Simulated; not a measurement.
# LaScSi: the cost of one run

Program: an electronic-structure code. Level of theory: DFT PBE, scalar-relativistic, plane waves, PAW. These are calculated values, not measurements.

1 further run of the same task is left out (set aside as unsound or not needed). Runs told in other sessions of the task aren't counted.

## 1. The starting structure

The structure is tetragonal, space group I4/mmm (No. 139). Conventional cell: a = 4.292 Å, b = 4.292 Å, c = 15.856 Å, α = 90.00°, β = 90.00°, γ = 90.00°. La (site symmetry 4mm) has 5 Si at 3.13 to 3.15 Å and 4 Sc at 3.54 Å in its first shell of neighbours. Sc (site symmetry mmm) has 4 Si at 2.92 Å and 4 Sc at 3.04 Å in its first shell of neighbours. Si (site symmetry 4mm) is surrounded by 4 Sc at 2.92 Å and 5 La at 3.13 to 3.15 Å.

Coordinates:

```
La Sc Si
1.0
    -2.14609    2.14609    7.92786
     2.14609   -2.14609    7.92786
     2.14609    2.14609   -7.92786
La Sc Si
2 2 2
Direct
  0.67773 0.67773 0.00000
  0.32227 0.32227 0.00000
  0.00000 0.50000 0.50000
  0.50000 0.00000 0.50000
  0.87517 0.87517 0.00000
  0.12483 0.12483 0.00000
```

Starting moments: Sc 0.18 μB.

## 2. At the starting volume (PBE, 6×6×6 mesh)

Input file input.yaml:

```yaml
crystal:
  lattice:
    - [-2.1460900783, 2.1460900783, 7.9278612269]
    - [2.1460900783, -2.1460900783, 7.9278612269]
    - [2.1460900783, 2.1460900783, -7.9278612269]
  atoms:
    - { symbol: La, position: [0.6777306244, 0.6777306244, 0.0] }
    - { symbol: La, position: [0.3222693756, 0.3222693756, 0.0] }
    - { symbol: Sc, position: [0.0, 0.5, 0.5], spin: 0.18 }
    - { symbol: Sc, position: [0.5, 0.0, 0.5], spin: 0.18 }
    - { symbol: Si, position: [0.8751706008, 0.8751706008, 0.0] }
    - { symbol: Si, position: [0.1248293992, 0.1248293992, 0.0] }
basis:
  ecutwfc: 420
kpoints:
  mp_grid: { grid: [6, 6, 6] }
hamiltonian:
  xc: pbe
scf:
  occupations: { method: gaussian, width: 0.1 }
  lower_state_search: "off"
output:
  forces: true
  stress: true
  eigenvalues: true
  populations: true
magnetization:
  spin_polarized: true
```

On the command line:

```bash
> dft run input.yaml --threads 8 --pin off --max-ram 14336MiB --backend cpu --events-out ev --progress --plain --runs-dir out
```

What time and memory should one allow on 8 threads of Arm Neoverse V2, shared host?

About 8.7 s, with a peak of 0.79 GiB.
